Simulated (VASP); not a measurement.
Write the native input for VASP 6.6.1 that does the following.

* Task: single point
* Functional: PBE
* Potentials or basis: VASP PAW PBE potentials, release 64 (Sn_d, S)
* Cutoff: 750 eV
* k mesh: 10 × 10 × 10
* Occupations: gaussian, width 0.02 eV
* Spin: spin-orbit coupling, no magnetisation
* Further INCAR settings: ALGO = Normal; EDIFF = 1e-08; NBANDS = 36

The structure of SnS lies in POSCAR:

```
SnS
1.0
    0.0000000000      2.9000000000      2.9000000000
    2.9000000000      0.0000000000      2.9000000000
    2.9000000000      2.9000000000      0.0000000000
Sn S
1 1
Direct
    0.5000000000      0.5000000000      0.5000000000
    0.0000000000      0.0000000000      0.0000000000
```

Measurements of this composition are mostly on another form, of space group No. 62.

One way to write it, as run:

INCAR

```
SYSTEM = SnS
  PREC = Accurate
  ENCUT = 750
  EDIFF = 1E-8
  ISMEAR = 0
  SIGMA = 0.02
  LREAL = .False.
  LASPH = .True.
  NELM = 100
  ALGO = Normal
  ISIF = 2
  LWAVE = .False.
  LCHARG = .False.
  MAGMOM = 0 0 0 0 0 0
  LORBIT = 11
  LSORBIT = .True.
  GGA_COMPAT = .False.
  GGA = PE
  NBANDS = 36
```

KPOINTS

```
Automatic mesh
0
Gamma
  10 10 10
  0 0 0
```

Potentials or basis: VASP PAW PBE potentials, release 64 (Sn_d, S).

Command:

```bash
$ cat potpaw_PBE.64/Sn_d/POTCAR potpaw_PBE.64/S/POTCAR > POTCAR
$ mpirun -np 1 vasp_ncl > vasp.out
```

It gave:

```yaml
Pressure: 1.4 GPa
Valence_electrons_inside_the_program's_atomic_spheres: Sn 12.04; S 3.67
```

Run time: 5.2 min on 1 thread of Intel(R) Xeon(R) Platinum 8488C (Sapphire Rapids), on a shared host, peak memory 0.59 GiB.
